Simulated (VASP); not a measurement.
Something may be wrong with this VASP 6.6.1 calculation of LiO.

The input INCAR:

```
SYSTEM = LiO
PREC = Accurate
ENCUT = 900
EDIFF = 1E-6
ISMEAR = -5
SIGMA = 0.05
LREAL = .False.
LASPH = .True.
NELM = 59
ALGO = Fast
ISIF = 2
LWAVE = .False.
LCHARG = .True.
GGA = PE
NBANDS = 12
```

Contents of KPOINTS:

```
Automatic mesh
0
Gamma
  2 1 1
  0 0 0
```

File POSCAR:

```
LiO
1.0
    2.6716060000      0.0000000000      0.0000000000
    0.0000000000      2.6716060000      0.0000000000
    0.0000000000      0.0000000000      2.1318820000
O Li
1 1
Direct
    0.5000000000      0.5000000000      0.5000000000
    0.0000000000      0.0000000000      0.0000000000
```

Potentials or basis: VASP PAW PBE potentials, release 64 (O, Li_sv).

Run with:

```console
$ cat potpaw_PBE.64/O/POTCAR potpaw_PBE.64/Li_sv/POTCAR > POTCAR
$ mpirun -np 1 vasp_std > vasp.out
```

OUTCAR:

```text
SYSTEM = LiO
   PREC = Accurate
   ENCUT = 900
   EDIFF = 1E-6
   ISMEAR = -5
   LREAL = .False.
   LASPH = .True.
   NELM = 59
   ISIF = 2
   GGA = PE
[... 116 lines left out ...]
|     EEEEEEE  RRRRRR   RRRRRR   OOOOOOO  RRRRRR      ###     ###     ###     |
|     E        R     R  R     R  O     O  R     R     ###     ###     ###     |
|     E        R     R  R     R  O     O  R     R     ###     ###     ###     |
|     EEEEE    RRRRRR   RRRRRR   O     O  RRRRRR       #       #       #      |
|     E        R   R    R   R    O     O  R   R                               |
|     E        R    R   R    R   O     O  R    R      ###     ###     ###     |
|     EEEEEEE  R     R  R     R  OOOOOOO  R     R     ###     ###     ###     |
|                                                                             |
|     IBZKPT: tetrahedron method fails for NKPT<4. NKPT = 2                   |
|                                                                             |
|       ---->  I REFUSE TO CONTINUE WITH THIS SICK JOB ... BYE!!! <----       |
|                                                                             |
 -----------------------------------------------------------------------------
```

On the terminal:

```text
POSCAR found type information on POSCAR O Li
 POSCAR found :  2 types and       2 ions
[... 36 lines left out ...]

1
```

Q: Diagnose the run.

A: The input was rejected before any iteration. The input holds a flaw that was put in on purpose: tetrahedra on too few k points (ISMEAR = -5; k = 2 × 1 × 1).
